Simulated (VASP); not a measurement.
The system is Mg3Sb2.

```
CELL_PARAMETERS angstrom
4.58200 0.00000 0.00000
-2.29100 3.96813 0.00000
0.00000 0.00000 7.24400
ATOMIC_POSITIONS crystal
Sb 0.66667 0.33333 0.76500
Sb 0.33333 0.66667 0.23500
Mg 0.00000 0.00000 0.00000
Mg 0.66667 0.33333 0.37000
Mg 0.33333 0.66667 0.63000
```

```yaml
Program: VASP 6.6.1
Task: relaxation of cell and atoms
Functional: PBEsol
Potentials_or_basis: VASP PAW PBE potentials, release 64 (Sb, Mg)
Cutoff: 600 eV
k_mesh: 7 × 7 × 4
Occupations: fermi-dirac, width 0.05 eV
Spin: no spin polarisation
```

At the start: pressure -0.4 GPa; volume 26.34 Å³/atom.

**Question.** How do energy, volume and symmetry change on relaxing?

**Answer.** Over 8 steps the energy falls by 8.8 meV/atom and the volume is 25.82 Å³/atom (-2.0 %); space group P-3m1 (No. 164, to 0.05 Å).

The path:
```tsv
step	energy change (eV)	largest force (eV/Å)	pressure (GPa)	volume (Å³)
1	0.0000	0.4757	-0.37	131.71
2	-0.0232	0.3326	-0.14	130.54
3	-0.0362	0.1073	0.34	128.62
4	-0.0428	0.0313	-0.09	129.41
5	-0.0431	0.0311	-0.20	129.63
6	-0.0442	0.0088	0.06	128.89
7	-0.0442	0.0103	0.04	128.94
8	-0.0442	0.0066	-0.01	129.08
```

Final structure:
```
CELL_PARAMETERS angstrom
4.55724 0.00000 0.00000
-2.27862 3.94669 0.00000
0.00000 0.00000 7.17675
ATOMIC_POSITIONS crystal
Sb 0.66667 0.33333 0.77643
Sb 0.33333 0.66667 0.22357
Mg 0.00000 0.00000 0.00000
Mg 0.66667 0.33333 0.36730
Mg 0.33333 0.66667 0.63270
```

Caveat: the PAW data sets were made with another functional, which shifts forces and pressure a little.

Timing: the PBEsol cell relaxation behind this (5 atoms in its input) took 3.9 min on one MPI rank of AMD EPYC 7R13 (Zen 3). Launch command: `mpirun -np 1 vasp_std > vasp.out`. The host was shared with other jobs, which can slow a run.
